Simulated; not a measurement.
Crystal: HfC.

```
Hf C
1.0
     0.00000    2.32500    2.32500
     2.32500    0.00000    2.32500
     2.32500    2.32500    0.00000
Hf C
1 1
Direct
  0.50000 0.50000 0.50000
  0.00000 0.00000 0.00000
```

Base run:

* Program: an electronic-structure code
* Functional: r2SCAN
* Potentials or basis: all-electron LAPW, scalar-relativistic
* Cutoff: 303 eV (chosen from the basis error)
* Basis error allowed: 0.001 eV/atom
* k mesh: 10 × 10 × 10
* Occupations: fermi-dirac, width 0.05 eV
* Spin: no spin polarisation

Its results: pressure -1.4 GPa.

Question: The run is repeated on the same cell with these changes: functional from r2SCAN to PBEsol. What comes out?

Answer: Pressure -6.5 GPa.

Of two timed runs behind this (inputs of 2 atoms), the shorter took 15 s of wall time and the longer 22 s, on one thread of AMD EPYC 7R43 (Zen 3). The hosts were shared, and the program was a development build.
